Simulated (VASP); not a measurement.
# YbH3 (Fm-3m) in VASP: convergence with SIGMA

Aim: find how far SIGMA must go before the results for YbH3 settle, at PBEsol. This setting moves, with any that are tied to it; all else stays.

All numbers are computed with VASP 6.6.1; they aren't measurements. Logs are shortened: lines on timing, memory, paths and dates and some standing lists are left out, and cuts for length are marked.

### 1 The crystal as given

It takes space group Fm-3m (No. 225, cubic). Conventional cell: a = 5.210 Å, b = 5.210 Å, c = 5.210 Å, α = 90.00°, β = 90.00°, γ = 90.00°. Yb (site symmetry m-3m) has 8 H at 2.26 Å as nearest neighbours. H (site symmetry m-3m) has 8 H at 2.26 Å as nearest neighbours. Around H (site symmetry -43m) lie 4 Yb at 2.26 Å and 4 H at 2.26 Å.

The cell comes from a database or a generator and needn't be the stable form of this composition.

### 2 With SIGMA 0.3 eV

Input file INCAR:

```
SYSTEM = YbH3
ALGO = Normal ; EDIFF = 1E-7
ENCUT = 520 ; GGA = PS
ISIF = 2 ; ISMEAR = 1
ISPIN = 2 ; LASPH = .TRUE.
LCHARG = .FALSE. ; LMAXMIX = 6
LORBIT = 11 ; LREAL = .FALSE.
LWAVE = .FALSE. ; MAGMOM = 1 0 0 0
NELM = 120 ; PREC = Accurate
SIGMA = 0.3
```

Input file KPOINTS:

```
k-points
0
G
  9 9 9
  0 0 0
```

Input file POSCAR:

```
YbH3
1.0
    0.0000000000      2.6049710000      2.6049710000
    2.6049710000      0.0000000000      2.6049710000
    2.6049710000      2.6049710000      0.0000000000
Yb H
1 3
Direct
    0.0000000000      0.0000000000      0.0000000000
    0.5000000000      0.5000000000      0.5000000000
    0.2500000000      0.2500000000      0.2500000000
    0.7500000000      0.7500000000      0.7500000000
```

Potentials or basis: VASP PAW PBE potentials, release 64 (Yb, H).

Run with:

```sh
$ cat potpaw_PBE.64/Yb/POTCAR potpaw_PBE.64/H/POTCAR > POTCAR
$ mpirun -np 1 vasp_std > vasp.out
```

OUTCAR:

```text
SYSTEM = YbH3
   EDIFF = 1E-7
   ENCUT = 520
   GGA = PS
   ISIF = 2
   ISMEAR = 1
   ISPIN = 2
   LASPH = .TRUE.
   LORBIT = 11
   LREAL = .FALSE.
   NELM = 120
   PREC = Accurate

 Found     35 irreducible k-points:

 Following reciprocal coordinates:
            Coordinates               Weight
  0.000000  0.000000  0.000000      1.000000
  0.111111  0.000000  0.000000      8.000000
  0.222222  0.000000  0.000000      8.000000
  0.333333  0.000000  0.000000      8.000000
  0.444444  0.000000  0.000000      8.000000
  0.111111  0.111111  0.000000      6.000000
   k-points           NKPTS =     35   k-points in BZ     NKDIM =     35   number of bands    NBANDS=     18
   number of dos      NEDOS =    301   number of ions     NIONS =      4
   total plane-waves  NPLWV =  21952
   dimension x,y,z NGX =    28 NGY =   28 NGZ =   28
   dimension x,y,z NGXF=    56 NGYF=   56 NGZF=   56
   ions per type =               1   3
   NGX,Y,Z   is equivalent  to a cutoff of  12.64, 12.64, 12.64 a.u.
   NGXF,Y,Z  is equivalent  to a cutoff of  25.27, 25.27, 25.27 a.u.
 SYSTEM =  YbH3
   PREC   = accura    normal or accurate (medium, high low for compatibility)
   ISTART =      0    job   : 0-new  1-cont  2-samecut
   ICHARG =      2    charge: 1-file 2-atom 10-const
   ISPIN  =      2    spin polarized calculation?
   LNONCOLLINEAR =      F non collinear calculations
   LSORBIT =      F    spin-orbit coupling
   LASPH  =      T    aspherical Exc in radial PAW
   ENCUT  =  520.0 eV  38.22 Ry    6.18 a.u.   6.85  6.85  6.85*2*pi/ulx,y,z
   NELM   =    120;   NELMIN=  2; NELMDL= -5     # of ELM steps
   EDIFF  = 0.1E-06   stopping-criterion for ELM
   LREAL  =      F    real-space projection
   EDIFFG = 0.1E-05   stopping-criterion for IOM
   NSW    =      0    number of steps for IOM
   IBRION =     -1    ionic relax: 0-MD 1-quasi-New 2-CG
   NFREE  =      0    steps in history (QN), initial steepest desc. (CG)
   ISIF   =      2    stress and relaxation
   ISYM   =      2    0-nonsym 1-usesym 2-fastsym
   POTIM  = 0.5000    time-step for ionic-motion
   TEBEG  =    0.0;   TEEND  =   0.0 temperature during run
   PSTRESS=    0.0 pullay stress
   NELECT =      27.0000    total number of electrons
   NUPDOWN=      -1.0000    fix difference up-down
   EMIN   =  10.00;   EMAX   =-10.00  energy-range for DOS
   EFERMI =   0.00;   METHOD = LEGACY
   ISMEAR =     1;   SIGMA  =   0.30  broadening in eV -4-tet -1-fermi 0-gaus
   EFERMI_NEDOS =   21; number of points for ismear=-14 and -15
   IALGO  =     38    algorithm
   IMIX   =      4    mixing-type and parameters
     AMIX     =   0.40;   BMIX     =  1.00
     AMIX_MAG =   1.60;   BMIX_MAG =  1.00
  volume/ion in A,a.u.               =       8.84        59.65
  Fermi-wavevector in a.u.,A,eV,Ry     =   1.496407  2.827800 30.466645  2.239235
  Thomas-Fermi vector in A             =   2.608428
   LORBIT       =     11    0 simple, 1 ext, 2 COOP (PROOUT), +10 PAW based schemes
   GGA     = PS    functional components
   LHFCALC =     F    Hartree Fock is set to
   AEXX    =    0.0000 exact exchange contribution
   IVDW    =     0    specifies the selected vdW correction
   LEPSILON=     F    determine dielectric tensor
   LRPA    =     F    only Hartree local field effects (RPA)
 spin polarized calculation
 Methfessel and Paxton  Order N= 1 SIGMA  =   0.30
  energy-cutoff  :      520.00
  volume of cell :       35.35
 maximum number of plane-waves:       963
   NGX = 13   NGY = 13   NGZ = 13

 number of electron      27.0000013 magnetization       0.4186763

 Free energy of the ion-electron system (eV)
  ---------------------------------------------------
  ext. energy  EPLUGINS =         0.00000000
  ---------------------------------------------------
  free energy    TOTEN  =       -15.59736892 eV

  energy without entropy =      -15.67964376  energy(sigma->0) =      -15.62479386

 E-fermi :   1.3467     XC(G=0): -11.0669

 val. band max:        1.3437878867   @ k =   0.3333   0.2222   0.1111
 cond. band min:       1.3555051651   @ k =   0.3333   0.3333   0.0000
 fundamental gap:      0.0117172784
 Fermi energy:         1.3466781796

 spin component 1

 k-point     1 :       0.0000    0.0000    0.0000
  band No.  band energies     occupation
      1     -49.8764      1.00000
      2     -21.8753      1.00000
      3     -21.8753      1.00000
      4     -21.8753      1.00000
      5      -7.2029      1.00000
      6      -0.2590      1.00000
[... 10 lines left out ...]
     17       4.3539     -0.00000
     18       7.0550     -0.00000
[... 85 lines left out ...]
 k-point     6 :       0.1111    0.1111    0.0000
  band No.  band energies     occupation
      1     -49.8734      1.00000
      2     -21.9286      1.00000
      3     -21.8916      1.00000
      4     -21.8916      1.00000
      5      -6.8431      1.00000
      6      -0.4585      1.00000
[... 10 lines left out ...]
     17       5.8782     -0.00000
     18       6.5785     -0.00000

 [... further k-points ...]

 spin component 2

 k-point     1 :       0.0000    0.0000    0.0000
  band No.  band energies     occupation
      1     -49.7032      1.00000
      2     -21.7529      1.00000
      3     -21.7529      1.00000
      4     -21.7529      1.00000
      5      -7.1883      1.00000
      6       0.0721      1.00000
[... 10 lines left out ...]
     17       4.3899     -0.00000
     18       7.0913     -0.00000
[... 85 lines left out ...]
 k-point     6 :       0.1111    0.1111    0.0000
  band No.  band energies     occupation
      1     -49.7002      1.00000
      2     -21.8070      1.00000
      3     -21.7694      1.00000
      4     -21.7694      1.00000
      5      -6.8276      1.00000
      6      -0.2263      1.00000
[... 10 lines left out ...]
     17       5.9286     -0.00000
     18       6.6088     -0.00000

 [... further k-points ...]

------------------------ aborting loop because EDIFF is reached ----------------------------------------

  FORCE on cell =-STRESS in cart. coord.  units (eV):
  Direction    XX          YY          ZZ          XY          YZ          ZX
  --------------------------------------------------------------------------------------
  -------------------------------------------------------------------------------------
  Total       -2.0019883     -2.0019883     -2.0019883     -0.0000000     -0.0000000      0.0000000
  in kB      -90.7263515    -90.7263515    -90.7263515     -0.0000000     -0.0000000      0.0000000
  external PRESSURE =     -90.7263515 kB  Pullay stress =       0.0000000 kB

 VOLUME and BASIS-vectors are now :
 -----------------------------------------------------------------------------
  energy-cutoff  :      520.00
  volume of cell :       35.35
      direct lattice vectors                 reciprocal lattice vectors
     0.000000000  2.604971000  2.604971000    -0.191940716  0.191940716  0.191940716
     2.604971000  0.000000000  2.604971000     0.191940716 -0.191940716  0.191940716
     2.604971000  2.604971000  0.000000000     0.191940716  0.191940716 -0.191940716

 POSITION                                       TOTAL-FORCE (eV/Angst)
 -----------------------------------------------------------------------------------
      0.00000      0.00000      0.00000        -0.000000      0.000000     -0.000000
      2.60497      2.60497      2.60497        -0.000000      0.000000     -0.000000
      1.30249      1.30249      1.30249        -0.000000     -0.000000     -0.000000
      3.90746      3.90746      3.90746         0.000000     -0.000000      0.000000
 -----------------------------------------------------------------------------------
    total drift:                               -0.000000     -0.000000      0.000000

  FREE ENERGIE OF THE ION-ELECTRON SYSTEM (eV)
  ---------------------------------------------------
  free  energy   TOTEN  =       -15.5973689154 eV

  energy  without entropy=      -15.6796437573  energy(sigma->0) =      -15.62479386

 total charge

# of ion       s       p       d       f       tot
--------------------------------------------------
    1        2.112   6.046   0.492  13.420  22.069
    2        0.440   0.006   0.000   0.000   0.445
    3        0.526   0.006   0.000   0.000   0.532
    4        0.526   0.006   0.000   0.000   0.532
--------------------------------------------------
tot          3.604   6.064   0.492  13.420  23.579

 magnetization (x)

# of ion       s       p       d       f       tot
--------------------------------------------------
    1        0.000  -0.003   0.010   0.399   0.406
    2       -0.001   0.000   0.000   0.000  -0.001
    3        0.001   0.000   0.000   0.000   0.001
    4        0.001   0.000   0.000   0.000   0.001
--------------------------------------------------
tot          0.001  -0.003   0.010   0.399   0.407
```

Wall time 66 s (1 thread of AMD EPYC 9R45 (Zen 5), shared host); peak memory 0.18 GiB.

Results:

```
Free energy                                           : -15.5974 eV
Pressure                                              : -9.1 GPa
Band gap on the k mesh                                : none (metal or under the smearing width)
Net moment                                            : 0.42 μB per cell
Site moments                                          : Yb +0.41; H -0.00, +0.00 μB
Valence electrons inside the program's atomic spheres : Yb 22.07; H 0.45, 0.53
```

### 3 With SIGMA 0.2 eV

Changes to INCAR since step 2:

```diff
@@ -9,2 +9,2 @@
 NELM = 120 ; PREC = Accurate
-SIGMA = 0.3
+SIGMA = 0.2
```

KPOINTS is that of step 2.

POSCAR is that of step 2.

Potentials or basis: VASP PAW PBE potentials, release 64 (Yb, H).

Run with:

```sh
$ cat potpaw_PBE.64/Yb/POTCAR potpaw_PBE.64/H/POTCAR > POTCAR
$ mpirun -np 1 vasp_std > vasp.out
```

It took 76 s on 1 thread of AMD EPYC 9R45 (Zen 5), shared host; peak memory 0.18 GiB.

What came out:

```
Free energy                                           : -15.6249 eV
Pressure                                              : -9.2 GPa
Band gap on the k mesh                                : none (metal or under the smearing width)
Net moment                                            : 0.27 μB per cell
Site moments                                          : Yb +0.25; H +0.00 μB
Valence electrons inside the program's atomic spheres : Yb 22.07; H 0.45, 0.53
```

### 4 With SIGMA 0.15 eV

Changes to INCAR since step 3:

```diff
@@ -9,2 +9,2 @@
 NELM = 120 ; PREC = Accurate
-SIGMA = 0.2
+SIGMA = 0.15
```

KPOINTS is that of step 3.

POSCAR is that of step 3.

Run with:

```sh
$ cat potpaw_PBE.64/Yb/POTCAR potpaw_PBE.64/H/POTCAR > POTCAR
$ mpirun -np 1 vasp_std > vasp.out
```

It took 76 s on 1 thread of AMD EPYC 9R45 (Zen 5), shared host; peak memory 0.18 GiB.

Results:

```
Free energy                                           : -15.6411 eV
Pressure                                              : -9.1 GPa
Band gap on the k mesh                                : none (metal or under the smearing width)
Net moment                                            : 0.00 μB per cell
Valence electrons inside the program's atomic spheres : Yb 22.08; H 0.45, 0.53
```

### 5 With SIGMA 0.1 eV

Changes to INCAR since step 4:

```diff
@@ -9,2 +9,2 @@
 NELM = 120 ; PREC = Accurate
-SIGMA = 0.15
+SIGMA = 0.1
```

KPOINTS is that of step 4.

POSCAR is that of step 4.

Run with:

```sh
$ cat potpaw_PBE.64/Yb/POTCAR potpaw_PBE.64/H/POTCAR > POTCAR
$ mpirun -np 1 vasp_std > vasp.out
```

Run time: 67 s. Hardware: 1 thread of AMD EPYC 9R45 (Zen 5), shared host; peak memory 0.18 GiB.

What came out:

| Item | Value |
| --- | --- |
| Free energy | -15.6438 eV |
| Pressure | -9.0 GPa |
| Band gap on the k mesh | none (metal or under the smearing width) |
| Net moment | 0.04 μB per cell |
| Site moments | Yb +0.03; H +0.00 μB |
| Valence electrons inside the program's atomic spheres | Yb 22.07; H 0.45, 0.53 |

### 6 With SIGMA 0.05 eV

Changes to INCAR since step 5:

```diff
@@ -9,2 +9,2 @@
 NELM = 120 ; PREC = Accurate
-SIGMA = 0.1
+SIGMA = 0.05
```

KPOINTS is that of step 5.

POSCAR is that of step 5.

Potentials or basis: VASP PAW PBE potentials, release 64 (Yb, H).

Run with:

```sh
$ cat potpaw_PBE.64/Yb/POTCAR potpaw_PBE.64/H/POTCAR > POTCAR
$ mpirun -np 1 vasp_std > vasp.out
```

Run time: 80 s. Hardware: 1 thread of AMD EPYC 9R45 (Zen 5), shared host; peak memory 0.18 GiB.

Results:

```
Free energy                                           : -15.6438 eV
Pressure                                              : -8.9 GPa
Band gap on the k mesh                                : none (metal or under the smearing width)
Net moment                                            : 0.00 μB per cell
Valence electrons inside the program's atomic spheres : Yb 22.07; H 0.45, 0.53
```

### 7 With SIGMA 0.02 eV

Changes to INCAR since step 6:

```diff
@@ -9,2 +9,2 @@
 NELM = 120 ; PREC = Accurate
-SIGMA = 0.05
+SIGMA = 0.02
```

KPOINTS is that of step 6.

POSCAR is that of step 6.

Run with:

```sh
$ cat potpaw_PBE.64/Yb/POTCAR potpaw_PBE.64/H/POTCAR > POTCAR
$ mpirun -np 1 vasp_std > vasp.out
```

It took 63 s on 1 thread of AMD EPYC 9R45 (Zen 5), shared host; peak memory 0.18 GiB.

Results:

| Property | Result |
| --- | --- |
| Free energy | -15.6440 eV |
| Pressure | -9.0 GPa |
| Band gap on the k mesh | none (metal or under the smearing width) |
| Net moment | 0.01 μB per cell |
| Valence electrons inside the program's atomic spheres | Yb 22.07; H 0.45, 0.53 |

### 8 With SIGMA 0.01 eV

Changes to INCAR since step 7:

```diff
@@ -9,2 +9,2 @@
 NELM = 120 ; PREC = Accurate
-SIGMA = 0.02
+SIGMA = 0.01
```

KPOINTS is that of step 7.

POSCAR is that of step 7.

Run with:

```sh
$ cat potpaw_PBE.64/Yb/POTCAR potpaw_PBE.64/H/POTCAR > POTCAR
$ mpirun -np 1 vasp_std > vasp.out
```

Wall time 78 s (1 thread of AMD EPYC 9R45 (Zen 5), shared host); peak memory 0.18 GiB.

Results (log left out):

- Free energy: -15.6435 eV
- Pressure: -9.1 GPa
- Band gap on the k mesh: none (metal or under the smearing width)
- Net moment: 0.14 μB per cell
- Site moments: Yb +0.13; H +0.00 μB
- Valence electrons inside the program's atomic spheres: Yb 22.07; H 0.45, 0.53

### 9 The series at a glance

```csv
SIGMA,"energy less the tightest run, at zero smearing (meV/atom)",pressure (GPa),largest site moment (μB),SCF cycles,CPU time (s),peak memory (GiB)
0.3 eV,4.68,-9.07,0.41,25,65,0.18
0.2 eV,-0.05,-9.23,0.25,27,75,0.18
0.15 eV,-2.33,-9.06,0.00,26,75,0.18
0.1 eV,-0.09,-8.96,0.03,26,66,0.18
0.05 eV,-0.09,-8.89,0.00,29,79,0.18
0.02 eV,-0.12,-9.00,0.01,25,62,0.18
0.01 eV,0.00,-9.09,0.13,30,77,0.18
```

Against the tightest run, the energy stays within 1 meV/atom from 0.1 eV on; the pressure stays within 0.1 GPa from 0.02 eV on. Not settled before the last step: the largest site moment (to 0.02 μB). Narrower smearing needs a denser k mesh, so at a fixed mesh the narrowest width isn't the most accurate. The tightest run that finished is the yardstick and may itself not be fully converged.

Caveats: the PAW data sets were made with another functional, which shifts forces and pressure a little; spin-orbit coupling is left out, which moves the levels of the heavy elements; without U or exact exchange the f levels are misplaced, which can close gaps and shift moments and volumes.
